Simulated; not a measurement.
**Gd on a Hf site in HfO2**

Computed with a plane-wave PAW code (scalar-relativistic, PAW set soft_2): PBEsol, collinear spin, 420 eV cutoff, k-mesh 2×2×2 shifted by half a step.

The relaxed host crystal (Kohn–Sham gap 3.97 eV over the whole zone):

```
CELL_PARAMETERS angstrom
5.09568 0.00000 -0.00192
0.00000 5.17706 0.00000
-0.87839 0.00000 5.19689
ATOMIC_POSITIONS crystal
Hf 0.27715 0.45705 0.70818
Hf 0.72285 0.95705 0.79182
Hf 0.72285 0.54295 0.29182
Hf 0.27715 0.04295 0.20818
O 0.44713 0.74182 0.97999
O 0.55287 0.24182 0.52001
O 0.55287 0.25818 0.02001
O 0.44713 0.75818 0.47999
O 0.07123 0.33734 0.34088
O 0.92877 0.83734 0.15912
O 0.92877 0.66266 0.65912
O 0.07123 0.16266 0.84088
```

Supercell of 24 atoms, rows of the matrix [[-1,0,-1],[1,1,0],[1,-1,0]] times the cell vectors; Gd on a Hf site at (0.277, 0.457, 0.708) in fractions of the cell above. Atoms are relaxed at the host's cell; charged cells sit in a uniform background. The cell loses 1 of its 8 Hf, so this is a heavily doped crystal.

The defect was relaxed in the charges 0, -1. Distances from the Gd atom (Å), by shell of the perfect crystal:

| shell | perfect crystal | state A | state B |
| --- | --- | --- | --- |
| 2 O | 2.04 | 2.17 (2.16 to 2.17) | 2.18 |
| 3 O | 2.14 (2.13 to 2.16) | 2.27 (2.23 to 2.30) | 2.28 (2.24 to 2.32) |
| 2 O | 2.23 | 2.32 (2.30 to 2.34) | 2.32 (2.32 to 2.33) |

| state | moment of the cell (μB) | moment on Gd (μB) | 4f electrons on Gd | gap of the cell on the mesh (eV) | carriers |
| --- | --- | --- | --- | --- | --- |
| A | 6.00 | 6.62 | 7.1 | 0.02 | in a band of the host or near its edge |
| B | 7.00 | 6.72 | 7.2 | 4.04 | none in the bands |

On this mesh the host's own supercell has a gap of 4.31 eV.

Q: Which state has which charge?

A: A has charge 0; B has charge -1.

The moment on Gd matches Gd3+ (4f7) at charge -1. At charge 0 a carrier lies in a band of the host or at its edge (levels aligned by the semicore states), so it isn't shown to be bound to the defect (semilocal functionals spread carriers too far and can miss a bound one), and no level is taken from that state.

No formation energy is given for the neutral state, since the neutral cell holds a carrier in a band.

No transition between neighbouring charges can be given. Lowest charge for a Fermi level at mid gap: -1, at the conduction band bottom: -1 (among the charges 0, -1). With the Fermi level at the valence band top the state -1 costs 3.02 eV, and 1.04 eV with the Fermi level at mid gap, which lies 1.98 eV above the valence band top; atoms are taken from and to the elements' standard states.

Caveats: Gd without a U keeps its half-filled shell, but its 4f levels lie too near the Fermi level; open f or d shells may hold a state above the lowest; semilocal functionals make gaps too small, which shifts levels too; small supercell, so energies and levels can be off by tenths of an eV; only one start was made, so other minima are possible.

Cost: 6 of the runs behind this took 2.1 s to 2.1 min of wall time each (median 26 s), on 8 threads of AMD EPYC 9B14 (Zen 4). Among them: PBEsol single point (24 atoms), 2.1 s; PBEsol cell relaxation (12 atoms), 19 s; PBEsol relaxation (2 runs, 24 atoms), 33 to 39 s each; PBEsol phonon run, 2.1 min. Launch command: `dft run input.yaml --threads 8 --pin off --max-ram 16384MiB --backend cpu --events-out ev --progress --plain --runs-dir out`. Each time covers all that its run computed. The machines were shared, so the times are rough. The program was a development build.
